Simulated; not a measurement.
Runs of the program on MnSe. The structure is cubic, space group Fm-3m (No. 225). The conventional cell has a = 5.469 Å, b = 5.469 Å, c = 5.469 Å, α = 90.00°, β = 90.00°, γ = 90.00°. Se (site symmetry m-3m) has 6 Mn at 2.73 Å as nearest neighbours. Around Mn (site symmetry m-3m) lie 6 Se at 2.73 Å. The cell is a database's computed one.

```csv
level,U,hubbard projectors,double counting,gap on the mesh (eV),pressure (GPa),moment (μB)
LDA,-,-,-,none,-9.2,4.66
LDA+U,Mn d U = 2 eV,ortho-atomic (the default),fll (the default),none,-4.4,(a)
LDA+U,Mn d U = 6 eV,ortho-atomic (the default),fll (the default),0.21,(b),5.00
LDA+U,Mn d U = 8 eV,ortho-atomic (the default),fll (the default),0.25,0.7,5.00
LDA+U,Mn d U = 5 eV,ortho-atomic (the default),fll (the default),0.18,(d),5.00
LDA+U,Mn d U = 3 eV,ortho-atomic (the default),fll (the default),none,(c),5.00
LDA+U,Mn d U = 1 eV,ortho-atomic (the default),fll (the default),none,-6.7,4.82
LDA+U,Mn d U = 4 eV,ortho-atomic (the default),fll (the default),0.13,-2.4,5.00
```

Alike in all rows: task band structure; potentials or basis built-in PAW; spin collinear, ferromagnetic start; cell as given; k mesh 8 × 8 × 8; cutoff (eV) 420; smearing fermi-dirac 0.05 eV.

Question: Estimate the missing entries.

Answer: (a) 4.97; (b) -0.8; (c) -3.2; (d) -1.6.

Caveats: a cell with one magnetic atom can't hold antiferromagnetic order, which such compounds often take; the PAW data sets come from PBE, with cores solved anew for the run's functional, which leaves a small shift of forces and pressure; the magnetic or orbital state may not be the lowest (some runs); semilocal functionals often make such compounds metallic where correlation or magnetic order opens a gap, which also shifts bond lengths (some runs).

A k mesh can miss the band edges, and the runs leave out spin-orbit coupling on Se.

A gap of «none» marks a metal or a gap under the smearing width.

Runs at the PBE level aren't shown here.

Wall times with 2 atoms in the input: LDA+U band structure (7 runs), 6.2 to 7.8 s each; LDA band structure, 7 s. They ran on 2 threads of Arm Neoverse V1. Launch command: `dft run input.yaml --threads 2 --pin off --max-ram 5632MiB --backend cpu --events-out ev --progress --plain --runs-dir out`. Each time covers all that its run computed. The hosts were shared with other jobs. The program was a development build.
